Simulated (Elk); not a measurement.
An Elk run on Ti3Au with settings drawn from a wide range, so not all are converged; totals and levels move with the basis, and no second program has checked them. Level of theory: DFT, LDA (Perdew-Zunger), all-electron APW+lo, Dirac cores, scalar-relativistic bands in Elk 11.2.3 with local patches. Elk's input is in atomic units.

Command: `OMP_NUM_THREADS=1 elk` The run took about 210 s on 1 thread of a shared machine.

```
tasks
  0
  110
  115
  21

xctype
  2

rgkmax
  7

gmaxvr
  12

lmaxapw
  10

lmaxo
  8

lmaxi
  2

nrmtscf
  1.5

nempty
  4

epspot
  1e-05

epsengy
  1e-05

maxscl
  100

swidth
  0.008

stype
  0

lradstp
  2

mixtype
  1

hmaxvr
  4

tforce
  .true.

sppath
  './'

avec
  7.83669423882 0.00000000000 0.00000000000
  0.00000000000 7.83669423882 0.00000000000
  0.00000000000 0.00000000000 7.83669423882

atoms
  2
  'Ti.in'
  3
  0.000000000000 0.500000000000 0.500000000000   0.000 0.000 0.000
  0.500000000000 0.000000000000 0.500000000000   0.000 0.000 0.000
  0.500000000000 0.500000000000 0.000000000000   0.000 0.000 0.000
  'Au.in'
  1
  0.000000000000 0.000000000000 0.000000000000   0.000 0.000 0.000

ngridk
  8 8 8

plot1d
  8 30
  0.0000000000 0.0000000000 0.0000000000
  0.0000000000 0.5000000000 0.0000000000
  0.5000000000 0.5000000000 0.0000000000
  0.0000000000 0.0000000000 0.0000000000
  0.5000000000 0.5000000000 0.5000000000
  0.0000000000 0.5000000000 0.0000000000
  0.5000000000 0.5000000000 0.5000000000
  0.5000000000 0.5000000000 0.0000000000
```

Muffin-tin radii in the species files: Au 2.48, Ti 2.12 bohr.

The geometry is COD entry 2310078, unchecked; take it as a test cell.

Spin polarisation is left out, and whether a magnetic state lies lower isn't shown here.

No spin–orbit coupling, which matters for the heavy atoms here.

Task: What does the run give?

Result: It converged; total energy -21593.4230 Ha, charge error 0.0006 e; sphere charges Ti1 19.72, Ti2 19.72, Ti3 19.72, Au4 77.42 e; gap none; Ti1 core levels 1s 4849.4, 2s 529.6, 2p1/2 441.9, 2p3/2 436.2 eV below the Fermi level; 25 SCF iterations.
